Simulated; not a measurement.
# TiRu: optics and the fine band structure, part 2 of 2

Aim: levels on a fine mesh, and what follows from them: optical spectra of independent particles, band edges or the Fermi surface. Runs: cell and atoms relaxed (PAW); reference run (PAW and LAPW).

DFT PBEsol. Earlier steps stand in the parts before.

**3. Reference run, fine mesh, PAW**

The input, input.yaml:

```yaml
crystal:
  lattice:
    - [3.0459630421, 0.0, 0.0]
    - [0.0, 3.0459630421, 0.0]
    - [0.0, 0.0, 3.0459630421]
  atoms:
    - { symbol: Ti, position: [0.5, 0.5, 0.5] }
    - { symbol: Ru, position: [0.0, 0.0, 0.0] }
kpoints:
  mp_grid: { grid: [14, 14, 14] }
scf:
  occupations: { method: fermi_dirac, width: 0.08 }
hamiltonian:
  xc: pbesol
  pseudopotentials: { kind: paw }
output:
  forces: true
  stress: true
  eigenvalues: true
  eigenstates:
    nscf_kmesh: { grid: [20, 20, 20] }
    de_dk: true
    e_range: [-14, 14]
  optics:
    e_range: [0, 25]
    de: 0.2
    sigma: 0.2
    bands: { spectra_wanted_up_to: 25 }
    nscf_kmesh: { grid: [20, 20, 20] }
    drude_damping: 0.03
checkpoint:
  write: ck
  write_wavefunctions: false
```

On the command line:

```bash
$ dft run input.yaml --threads 1 --pin off --max-ram 3072MiB --backend cpu --events-out ev --progress --plain --runs-dir out
```

What it wrote:

```text
Engine: dft
Pseudopotentials: kind: paw
Pseudopotential: Ti, paw, valence charge 12, recommended cutoff 420 eV (normal), Ti.paw
Pseudopotential: Ru, paw, valence charge 16, recommended cutoff 420 eV (normal), Ru.paw
Functional definition: PBEsol
  exchange = pbesol_x
  correlation = pbesol_c
Crystal: 2 atoms, lattice volume = 28.260 Å³
Basis set: ecut = 420 eV, 515 PW (Γ), exchange–correlation on 48×48×48 points (8 copies of the dense FFT grid, shifted against one another)
Bands: 18, of which v1, the nominal top of the filled ones, is band 14 counted from 1 (13 counted from 0)
Symmetry: 48 space group operations
Space group: Pm-3m (ITA 221), of the structure as read, at distance tolerance 3.0e-5 Å
k-points: 120 of 2744
Non-local potential: Ti, projectors of the file, l = 0: 3, l = 1: 2, l = 2: 3, l = 3: 1
Non-local potential: Ru, projectors of the file, l = 0: 3, l = 1: 2, l = 2: 2, l = 3: 1
PAW form: soft (Blöchl's): semilocal exchange-correlation on the pseudo side does not see the compensation charge
PAW frozen core: Ti, regenerated for the run's functional, and the local potential with it (the file was generated under x = pbe(κ = 0.804, μ = 0.2195149727645171), c = pbe(β = 0.06672455060314922))
PAW frozen core: Ru, regenerated for the run's functional, and the local potential with it (the file was generated under x = pbe(κ = 0.804, μ = 0.2195149727645171), c = pbe(β = 0.06672455060314922))
PAW one-centre angular grid: Ti, 590 points (default); XC on 64 Gauss nodes
PAW one-centre angular grid: Ru, 590 points (default); XC on 64 Gauss nodes
Initial density: superposition of atomic densities (neutral atoms: chi_scale 0, normalization atom), corrected by the library's trained network
Initial wavefunctions: pseudopotential atomic-orbital guess
Functional: x = pbesol(κ = 0.804, μ = 0.12345679012345678), c = pbesol(β = 0.046)
SCF iter   1: F=—  HF=-8291.923436 eV  |F-HF|=—  |Δ(HF+E_count)|=         —  Δρ=9.33e-3  dr2=3.11e-2  ethr=1.77e-3  ⟨swp⟩=4.9  Hψ=8910  notcnv=0
preconditioner: auto → none  [metal: Δε(μ)=0.042 eV  Ē_g=4.562 eV  σ=0.080 eV  W_gap=0.13  n_scr=6 (ndim 8)  ℏωp=24.2 eV  f_vac=0.000  D(μ)=0.49/eV (n_scr^D=0)  sad-step TF]
SCF iter   2: F=—  HF=-8291.919257 eV  |F-HF|=—  |Δ(HF+E_count)|=   4.18e-3  Δρ=5.15e-3  dr2=1.18e-2  ethr=1.11e-4  ⟨swp⟩=2.0  Hψ=4031  notcnv=0
SCF iter   3: F=—  HF=-8291.917702 eV  |F-HF|=—  |Δ(HF+E_count)|=   1.55e-3  Δρ=8.53e-4  dr2=3.48e-4  ethr=4.22e-5  ⟨swp⟩=2.1  Hψ=2564  notcnv=0
SCF iter   4: F=—  HF=-8291.917680 eV  |F-HF|=—  |Δ(HF+E_count)|=   2.25e-5  Δρ=1.03e-4  dr2=2.12e-6  ethr=1.24e-6  ⟨swp⟩=2.0  Hψ=3102  notcnv=0
SCF iter   5: F=—  HF=-8291.917692 eV  |F-HF|=—  |Δ(HF+E_count)|=   1.19e-5  Δρ=7.37e-6  dr2=1.65e-8  ethr=7.57e-9  ⟨swp⟩=2.1  Hψ=3675  notcnv=0
SCF iter   6: F=—  HF=-8291.917692 eV  |F-HF|=—  |Δ(HF+E_count)|=   1.72e-9  Δρ=6.76e-7  dr2=1.19e-10  ethr=5.90e-11  ⟨swp⟩=2.1  Hψ=3107  notcnv=0
SCF iter   7: F=-8291.917692 eV  HF=-8291.917692 eV  |F-HF|=3.64e-12  |Δ(HF+E_count)|=    0.00e0  Δρ=1.37e-7  dr2=3.91e-12  ethr=1.00e-12  ⟨swp⟩=5.0  Hψ=9345  notcnv=0
the search or the solves at the SCF's close seem to have found levels that the self-consistency loop had missed (the run counts 1). By its estimate they hold under 1e-12 electrons; where the run keeps them, the occupations were computed again with them
SCF 1 converged in 7 iterations: F = -8291.917692 eV  dr2 = 3.91e-12
NSCF: frozen V_eff on 286 k-points
Optics k sum: 0 of 286 k-points
[...]
NSCF: frozen V_eff on 286 k-points
output.optics: what the bands over the 41 summed would add to eps1, eps2 and the energy-loss function is held between a lower and an upper bound (6 Lanczos steps). eps1, eps2 and their loss function (loss_summed_bands) are given on every row as the summed bands alone make them. Along an axis, on a row where the two bounds hold the loss function to about 1 % of the greater of itself and 0.5 % of |1/eps|, its cell (loss_completed) is given, with the completed eps1 and eps2 that it is formed of (a cell that is left empty reads nan in the table and null in the record). The two bounds hold it so along every axis on all 125 rows up to 25.000 eV. The run works to bound the rows up to 25.000 eV and no higher ones: a peak of the loss function over that energy may be left empty with no warning. To have the run work for it, set output.optics.bands.spectra_wanted_up_to to a higher energy. perfect_screening_sum, loss_f_sum_n_eff and, beside carriers, perfect_screening_limit are those of loss_summed_bands: over the bounded function the two sums would run over rows that are not all bounded, and lack what the bands left out lay past the top of the energy grid. Bounded is said of the bands left out alone, which are those that the basis at basis.ecutwfc holds: it says nothing of that cutoff, of the k-point mesh, of what the sum inside its cells errs by (eps2_relative_error), of the factors of all_electron_strengths, nor of how far the SCF is converged. The bands left out are taken at the k-points, and what their mean over the points' cells stands off that by is in neither bound: the run's estimate of it, which the test of a row counts in, is 0.02 % of |eps| at the most among the values given; where the mean stood off by over 0.5 % the points' spread read 0.1 to 3 times that
SCF converged after 7 iterations
Free energy (F): -8291.917692 eV
Harris-Foulkes:  -8291.917692 eV  (|F-HF|=3.64e-12)
Internal energy: -8291.907077 eV  (E = F + TS)
E sigma→0 (E₀):  -8291.912384 eV
Entropy (-TS):   -0.010615 eV (-5.307 meV/atom)
Fermi energy:    19.646325 eV
--- Per-component energies (eV) ---
  E_band       = -199.373698
  E_kinetic    = 790.075845
  E_local      = -2042.743307  (includes V_loc(G=0)·N_el)
  E_nonlocal   = 352.693026
  E_hartree    = 727.940183
  E_xc         = -288.037829
  E_vxc        = -362.658477  (∫ρ·V_xc dr)
  E_paw        = -4421.695898  (= ΣΔE_a)
  E_vpaw       = -392.621155  (= ΣTr[D̂ρ^β])
  E_aug_tail   = -0.000065  (compensation charges beyond the density's cutoff)
  E_ewald      = -3410.531712
  E_core_change = 0.392680  (= ΣΔE_core)
  E_smearing   = -0.010615  (= −TS)
  E_closure    = 0.000000  (closes the sum)
  Σ components = -8291.917692   (vs F -8291.917692, Δ=0.00e0)
--- Forces (eV/Å), atoms counted from 1 ---
  atom   1  Ti     0.00000000    -0.00000000    -0.00000000
  atom   2  Ru    -0.00000000     0.00000000     0.00000000
  max |Σ_I F_I| component: 1.96e-29 eV/Å
--- Stress (GPa, compression-positive) ---
        0.005444       0.000000       0.000000
        0.000000       0.005444       0.000000
        0.000000       0.000000       0.005444
  P = ⅓ Tr σ = 0.0054 GPa (0.054 kbar)
--- Band table (eV; the first three rows and the last of 120) ---
  k-point 0: bands = ["-52.9891", "-37.2022", "-22.9610", "-22.9610", "-22.9610", "-13.4362", "-13.4362", "-13.4362", "12.3187", "14.5266", "14.5266", "18.1091", "18.1091", "18.1091", "21.1900", "21.1900", "22.9948", "22.9948"]
  k-point 1: bands = ["-52.9884", "-37.2013", "-22.9683", "-22.9599", "-22.9599", "-13.4501", "-13.4364", "-13.4364", "12.4275", "14.5784", "14.6082", "18.0915", "18.0915", "18.1448", "21.0886", "21.2265", "22.7945", "22.7945"]
  k-point 2: bands = ["-52.9866", "-37.1989", "-22.9888", "-22.9567", "-22.9567", "-13.4890", "-13.4370", "-13.4370", "12.7443", "14.7314", "14.8422", "18.0449", "18.0449", "18.2494", "20.7983", "21.3288", "22.3040", "22.3040"]
  k-point 119: bands = ["-52.9518", "-37.1309", "-23.0858", "-23.0858", "-23.0858", "-13.6622", "-13.6622", "-13.6622", "16.1144", "16.1144", "16.1144", "18.1589", "18.1589", "18.1589", "20.2291", "20.2291", "22.6384", "22.6384"]
--- Fermi surface from the table of eigenstates, both spin states counted (twice the sheets' area in a run without spin) ---
  How far the three rows differ hints at the mesh's error and does not bound it.
  reading                E - E_F (eV)   area (Å⁻²)  resistivity times mean free path along x, y, z (Ω·m²), under one mean free path over the surface
  by tetrahedra                0.0016       20.125  1.5191e-15  1.5191e-15  1.5191e-15
  by the states' slopes        0.0150       21.360  1.4313e-15  1.4313e-15  1.4313e-15
  on every second point       -0.0268       16.986  1.7998e-15  1.7998e-15  1.7998e-15
```

Wall time 90 s (1 thread of Arm Neoverse V2, shared host); peak memory 1.2 GiB.

Dielectric function (mesh 20×20×20, lines of 0.2 eV; smoothed further over energy, so single values depart from the program's file; independent particles, no excitons); n, R and the loss function are for light polarised along x:

```tsv
E (eV)	Re εxx	Im εxx	n	R	loss
1.0	13.80	21.53	4.44	0.499	0.033
2.0	20.82	42.11	5.82	0.609	0.019
3.0	-2.80	27.12	3.50	0.603	0.036
4.0	-10.71	25.80	2.93	0.663	0.033
5.0	-10.23	14.18	1.90	0.658	0.046
6.0	-8.72	6.22	1.00	0.709	0.054
7.0	-6.29	3.57	0.69	0.714	0.068
8.0	-3.30	1.75	0.47	0.670	0.126
9.0	-2.05	1.11	0.38	0.632	0.205
10.0	-0.53	1.11	0.59	0.308	0.730
11.0	0.34	1.53	0.98	0.136	0.624
12.0	0.37	2.08	1.11	0.166	0.467
13.0	0.33	2.03	1.09	0.166	0.479
14.0	0.41	2.02	1.11	0.159	0.475
15.0	0.21	1.86	1.02	0.169	0.532
16.0	0.49	1.61	1.04	0.125	0.569
17.0	1.40	2.06	1.40	0.112	0.332
18.0	0.02	2.38	1.09	0.214	0.420
19.0	-0.53	1.82	0.83	0.274	0.507
20.0	-0.41	1.37	0.72	0.259	0.670
21.0	-0.28	1.06	0.64	0.244	0.881
22.0	-0.10	0.93	0.65	0.198	1.062
23.0	0.10	0.80	0.67	0.147	1.238
24.0	0.13	0.62	0.62	0.137	1.531
25.0	0.27	0.54	0.66	0.095	1.477
```

Sheets of the Fermi surface:

```tsv
spin	band	filled share of the zone	states (1/eV/cell)	mean speed (10⁶ m/s)	area (1/Å²)
both	13	0.990	0.062	0.89	1.59
both	14	0.949	0.184	0.82	4.34
both	15	0.061	0.266	0.61	4.65
```

**4. Reference run, fine mesh, LAPW**

input.yaml: that of step 3 with these lines changed.

```diff
@@ -14,3 +14,3 @@
   xc: pbesol
-  pseudopotentials: { kind: paw }
+  pseudopotentials: { kind: all_electron, lapw: { basis_error: 0.001 } }
 output:
```

On the command line:

```bash
$ dft run input.yaml --threads 1 --pin off --max-ram 3072MiB --backend cpu --events-out ev --progress --plain --runs-dir out
```

What it wrote:

```text
LAPW: plane waves up to 8.477 Å⁻¹, error target 1.0e-3 eV per atom; small_component_spin mean_spin; Ti in spheres of 1.297 Å, 12 of its electrons in bands, Dirac shells []; Ru in spheres of 1.341 Å, 26 of its electrons in bands, Dirac shells [] (how accurate: hamiltonian.pseudopotentials.lapw.basis_error, Limitations)
[... 1 set-up line as earlier in the session ...]
Pseudopotentials: kind: all_electron
Pseudopotential: Ti, LAPW, valence charge 12, lapw/all_electron/scalar/gaussian/Ti, Koelling and Harmon's equation, gaussian nucleus
Pseudopotential: Ru, LAPW, valence charge 26, lapw/all_electron/scalar/gaussian/Ru, Koelling and Harmon's equation, gaussian nucleus
[... 3 set-up lines as earlier in the session ...]
Crystal: 2 atoms, lattice volume = 28.260 Å³
Basis set: ecut = 273.7748872883006 eV, 257 PW (Γ), exchange–correlation at level 2
Bands: 23, of which v1, the nominal top of the filled ones, is band 19 counted from 1 (18 counted from 0)
[... 2 set-up lines as earlier in the session ...]
k-points: 120 of 2744
Non-local potential: Ti, projectors of the file, none
Non-local potential: Ru, projectors of the file, none
Initial density: superposition of atomic densities (chi_scale 0.1, normalization cell, long waves kept (reshape's long-wave potential 0.00 eV rms))
Initial wavefunctions: plane waves of lowest kinetic energy (no species holds an atomic orbital)
[... 1 set-up line as earlier in the session ...]
iter 1 solved again at ethr=4.14e-3 eV; its pass at ethr=1.00e-1 eV (dr2=1.58e0 eV) is discarded
SCF iter   1: F=—  HF=-146443.424875 eV  |F-HF|=—  |Δ(HF+E_count)|=         —  Δρ=6.88e-2  dr2=1.58e0  ethr=4.14e-3  ⟨swp⟩=2.0  Hψ=18836  notcnv=0
preconditioner: auto → none  [metal: Δε(μ)=0.085 eV  Ē_g=4.775 eV  σ=0.080 eV  W_gap=0.25  n_scr=6 (ndim 8)  ℏωp=24.2 eV  f_vac=0.000  D(μ)=0.45/eV (n_scr^D=0)  sad-step TF]
SCF iter   2: F=—  HF=-146444.131006 eV  |F-HF|=—  |Δ(HF+E_count)|=   7.06e-1  Δρ=1.02e-1  dr2=5.09e0  ethr=4.14e-3  ⟨swp⟩=2.6  Hψ=8402  notcnv=0  recentre
SCF iter   3: F=—  HF=-146442.312971 eV  |F-HF|=—  |Δ(HF+E_count)|=    1.82e0  Δρ=3.38e-2  dr2=4.11e-1  ethr=4.14e-3  ⟨swp⟩=2.3  Hψ=8329  notcnv=0
iter 4 solved again at ethr=4.81e-5 eV; its pass at ethr=1.08e-3 eV (dr2=1.83e-2 eV) is discarded
SCF iter   4: F=—  HF=-146442.116913 eV  |F-HF|=—  |Δ(HF+E_count)|=   1.96e-1  Δρ=7.69e-3  dr2=1.83e-2  ethr=4.81e-5  ⟨swp⟩=2.0  Hψ=14514  notcnv=0
SCF iter   5: F=—  HF=-146442.111560 eV  |F-HF|=—  |Δ(HF+E_count)|=         —  Δρ=4.08e-3  dr2=8.40e-3  ethr=4.81e-5  ⟨swp⟩=2.1  Hψ=8486  notcnv=0
the basis was enlarged: its passes take 698.1 KiB over the memory plan, 1 of 1 planned eigensolver slots
SCF iter   6: F=—  HF=-146442.108506 eV  |F-HF|=—  |Δ(HF+E_count)|=   3.05e-3  Δρ=1.04e-3  dr2=5.15e-4  ethr=2.21e-5  ⟨swp⟩=2.0  Hψ=8456  notcnv=0
SCF iter   7: F=—  HF=-146442.108332 eV  |F-HF|=—  |Δ(HF+E_count)|=   1.75e-4  Δρ=9.25e-5  dr2=1.22e-6  ethr=1.35e-6  ⟨swp⟩=2.0  Hψ=8460  notcnv=0
SCF iter   8: F=—  HF=-146442.108331 eV  |F-HF|=—  |Δ(HF+E_count)|=   1.01e-7  Δρ=3.16e-5  dr2=3.80e-7  ethr=3.22e-9  ⟨swp⟩=2.3  Hψ=8526  notcnv=0
SCF iter   9: F=—  HF=-146442.108331 eV  |F-HF|=—  |Δ(HF+E_count)|=   1.12e-7  Δρ=6.99e-6  dr2=2.13e-8  ethr=1.00e-9  ⟨swp⟩=2.0  Hψ=8461  notcnv=0
SCF iter  10: F=—  HF=-146442.108331 eV  |F-HF|=—  |Δ(HF+E_count)|=   6.84e-9  Δρ=8.18e-7  dr2=3.07e-10  ethr=5.60e-11  ⟨swp⟩=2.0  Hψ=8461  notcnv=0
SCF iter  11: F=-146442.108331 eV  HF=-146442.108331 eV  |F-HF|=5.82e-11  |Δ(HF+E_count)|=  2.04e-10  Δρ=1.30e-8  dr2=2.65e-14  ethr=4.03e-12 (applied; sched 1.00e-12)  ⟨swp⟩=2.0  Hψ=8461  notcnv=0
SCF 1 converged in 11 iterations: F = -146442.108331 eV  dr2 = 2.65e-14
NSCF: frozen V_eff on 286 k-points
NSCF: frozen V_eff on 286 k-points
SCF converged after 11 iterations
Free energy (F): -146442.108331 eV
Harris-Foulkes:  -146442.108331 eV  (|F-HF|=5.82e-11)
Internal energy: -146442.097723 eV  (E = F + TS)
E sigma→0 (E₀):  -146442.103027 eV
Entropy (-TS):   -0.010609 eV (-5.304 meV/atom)
Fermi energy:    20.979572 eV
--- Per-component energies (eV) ---
  E_band       = -2647.226480
  E_kinetic    = 151566.817037
  E_xc         = -4701.410601
  E_electrostatic = -293307.504158  (all electrons and nuclei)
  E_smearing   = -0.010609  (= −TS)
  E_closure    = 0.000000  (closes the sum)
  E_atoms      = -146423.201134  (free atoms, spherical and without spin; not in F)
  Σ components = -146442.108331   (vs F -146442.108331, Δ=0.00e0)
  Basis errors (estimates in eV, not in F): energy 1.9e-4 per atom: plane waves 1.6e-4 (8.5e-5 summed), levels above the bands 9.0e-15, relativity 1.4e-8, radial functions 3.0e-5, core shells 9.5e-7; eigenvalues (radial functions only) 2.2e-6; not estimated: angular momenta, meshes, grids; target (lapw.basis_error) 1.0e-3; muffin-tin radii Ti 1.297 Å, Ru 1.341 Å
--- Forces (eV/Å), atoms counted from 1 ---
  atom   1  Ti    -0.00000000     0.00000000     0.00000000
  atom   2  Ru    -0.00000000     0.00000000    -0.00000000
  max |Σ_I F_I| component: 1.30e-29 eV/Å
--- Stress (GPa, compression-positive) ---
       -0.028000       0.000000       0.000000
        0.000000      -0.028000       0.000000
        0.000000       0.000000      -0.028000
  P = ⅓ Tr σ = -0.0280 GPa (-0.280 kbar)
--- Band table (eV; the first three rows and the last of 120) ---
  k-point 0: bands = ["-248.5546", "-248.5546", "-248.5029", "-248.5029", "-248.5029", "-51.6464", "-35.8693", "-21.6192", "-21.6192", "-21.6192", "-12.1051", "-12.1051", "-12.1051", "13.6509", "15.8595", "15.8595", "19.4434", "19.4434", "19.4434", "22.5256", "22.5256", "24.3292", "24.3292"]
  k-point 1: bands = ["-248.5546", "-248.5546", "-248.5029", "-248.5029", "-248.5029", "-51.6458", "-35.8684", "-21.6265", "-21.6180", "-21.6180", "-12.1191", "-12.1054", "-12.1054", "13.7597", "15.9113", "15.9411", "19.4258", "19.4258", "19.4791", "22.4240", "22.5620", "24.1287", "24.1287"]
  k-point 2: bands = ["-248.5546", "-248.5546", "-248.5029", "-248.5029", "-248.5029", "-51.6440", "-35.8660", "-21.6469", "-21.6149", "-21.6149", "-12.1580", "-12.1060", "-12.1060", "14.0765", "16.0643", "16.1751", "19.3789", "19.3789", "19.5836", "22.1335", "22.6641", "23.6377", "23.6377"]
  k-point 119: bands = ["-248.5546", "-248.5546", "-248.5029", "-248.5029", "-248.5029", "-51.6093", "-35.7980", "-21.7443", "-21.7443", "-21.7443", "-12.3310", "-12.3310", "-12.3310", "17.4472", "17.4472", "17.4472", "19.4913", "19.4913", "19.4913", "21.5643", "21.5643", "23.9718", "23.9718"]
--- Fermi surface from the table of eigenstates, both spin states counted (twice the sheets' area in a run without spin) ---
  How far the three rows differ hints at the mesh's error and does not bound it.
  reading                E - E_F (eV)   area (Å⁻²)  resistivity times mean free path along x, y, z (Ω·m²), under one mean free path over the surface
  by tetrahedra                0.0015       20.111  1.5201e-15  1.5201e-15  1.5201e-15
  by the states' slopes        0.0150       21.352  1.4318e-15  1.4318e-15  1.4318e-15
  on every second point       -0.0269       16.974  1.8010e-15  1.8010e-15  1.8010e-15
```

Wall time 2.8 min (1 thread of Arm Neoverse V2, shared host); peak memory 0.53 GiB.

Dielectric function (mesh 20×20×20, lines of 0.2 eV; the Drude term is formed anew from the plasma energy of the Fermi-surface sheets, so it departs from the program's file; smoothed further over energy, so single values depart from the program's file; independent particles, no excitons); n, R and the loss function are for light polarised along x:

```tsv
E (eV)	Re εxx	Im εxx	n	R	loss
1.0	15.10	21.61	4.55	0.501	0.031
2.0	19.82	40.16	5.68	0.602	0.020
3.0	-2.30	29.78	3.71	0.612	0.033
4.0	-8.32	24.37	2.95	0.638	0.037
5.0	-10.77	13.67	1.82	0.670	0.045
6.0	-8.88	6.43	1.02	0.708	0.054
7.0	-6.18	3.47	0.67	0.714	0.069
8.0	-3.63	1.79	0.46	0.693	0.109
9.0	-2.11	1.13	0.38	0.636	0.198
10.0	-0.65	1.11	0.56	0.339	0.674
11.0	0.19	1.54	0.93	0.156	0.640
12.0	0.29	2.08	1.09	0.172	0.472
13.0	0.29	2.03	1.08	0.170	0.482
14.0	0.37	2.00	1.10	0.161	0.482
15.0	0.21	1.84	1.02	0.167	0.538
16.0	0.47	1.62	1.04	0.128	0.570
17.0	1.00	2.18	1.30	0.132	0.379
18.0	-0.02	2.43	1.10	0.219	0.411
19.0	-0.45	1.90	0.87	0.260	0.499
20.0	-0.44	1.47	0.74	0.264	0.622
21.0	-0.31	1.10	0.64	0.250	0.841
22.0	-0.14	0.91	0.63	0.211	1.075
23.0	0.02	0.79	0.63	0.170	1.266
24.0	0.09	0.65	0.61	0.152	1.515
25.0	0.22	0.56	0.64	0.112	1.544
```

Sheets of the Fermi surface:

```tsv
spin	band	filled share of the zone	states (1/eV/cell)	mean speed (10⁶ m/s)	area (1/Å²)
both	18	0.990	0.062	0.89	1.59
both	19	0.949	0.183	0.82	4.33
both	20	0.061	0.265	0.61	4.65
```

**5. Side by side**

| run | mesh | states at the Fermi level (1/eV/atom) | plasma energy x, y, z (eV) | mean speed (10⁶ m/s) |
| --- | --- | --- | --- | --- |
| reference run, PAW | 20×20×20 | 0.26 | 5.01, 5.01, 5.01 | 0.72 |
| reference run, LAPW | 20×20×20 | 0.26 | 5.01, 5.01, 5.01 | 0.72 |

**6. What came out**

What follows sums up all 2 parts.

| quantity | value |
| --- | --- |
| states at the Fermi level (PAW) | 0.26 per eV and atom |
| bare Sommerfeld coefficient | 0.60 mJ/(K² mol of atoms) |
| plasma energy (x, y, z) | 5.0, 5.0, 5.0 eV |
| strongest local maximum of Im εxx | 2.4 eV |

In words: It is a metal with 3 bands crossing the Fermi level, 0.26 states per eV and atom there and a mean speed of 0.72 × 10⁶ m/s. These are bare band values on this mesh, without coupling to phonons. The spectra hold no excitons and no local fields. Cautions: frozen-core PAW files fitted under PBE, their cores solved anew for the functional of the run; these sums move with the mesh, by several per cent and more for small sheets.
